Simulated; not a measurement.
# BaAl2Si2O8, one structure, two calculations

Cell: a computed structure from the Materials Project (it need not be an observed phase), taken as it stands.

Space group P-3m1 (No. 164); a = 5.4187, c = 7.9187 Å, γ = 120.00°.

| site | Wyckoff | site symmetry | x | y | z |
| --- | --- | --- | --- | --- | --- |
| Ba | 1a | -3m. | 0.0000 | 0.0000 | 0.0000 |
| Al | 2d | 3m. | 0.3333 | 0.6667 | 0.7030 |
| Si | 2d | 3m. | 0.6667 | 0.3333 | 0.7166 |
| O6 | 6i | .m. | 0.9907 | 0.4953 | 0.7952 |
| O12 | 2d | 3m. | 0.3333 | 0.6667 | 0.4861 |

One atom of each set is listed.

First run. Level of theory: DFT, PBE, plane waves and PAW, scalar-relativistic, 420 eV cutoff, Γ-centred 5×5×3 k-points, Fermi–Dirac smearing 0.02 eV.

| site | V_zz (10²¹ V/m²) | η |
| --- | --- | --- |
| Ba | 7.65 | 0.00 |
| Al | -0.77 | 0.00 |
| Si | -0.59 | 0.00 |
| O6 | 5.26 | 0.05 |
| O12 | 7.80 | 0.00 |

Second run. The same atoms and settings, except that the functional is r2SCAN and the cutoff is 500 eV.

Task: What does the second run give?

Result: 

| site | V_zz | η | change of V_zz |
| --- | --- | --- | --- |
| Ba | 7.89 | 0.00 | +0.24 |
| Al | -0.79 | 0.00 | -0.02 |
| Si | -0.64 | 0.00 | -0.05 |
| O6 | 5.11 | 0.06 | -0.15 |
| O12 | 7.59 | 0.00 | -0.21 |

The largest change of V_zz is on Ba, from 7.65 to 7.89. In per cent, |V_zz| changes by +3 on Ba, +3 on Al, +10 on Si, -3 on O (all sites that start above 0.5).

Without spin–orbit coupling (the program notes it for Ba) the gradients can shift by some per cent, and by up to a factor of two, as the program warns.
For the second run: At this cell the principal stresses reach 5 GPa in size with r2SCAN, which can matter for small gradients. The largest force is 0.3 eV/Å, so the atoms aren't at the calculated equilibrium and relaxing them would move these values. With these PAW files V_zz is typically within 2 to 3 % of all-electron values, but misses above 10 % occur on Al.

Run times: of two timed runs behind this (inputs of 13 atoms), the shorter took 14 s of wall time and the longer 29 s, on one thread of Arm Neoverse V1. Launch command: `dft run input.yaml --threads 1 --pin off --max-ram 2560MiB --backend cpu --events-out ev --progress --plain --runs-dir out`. The hosts were shared with other jobs. The program was a development build.
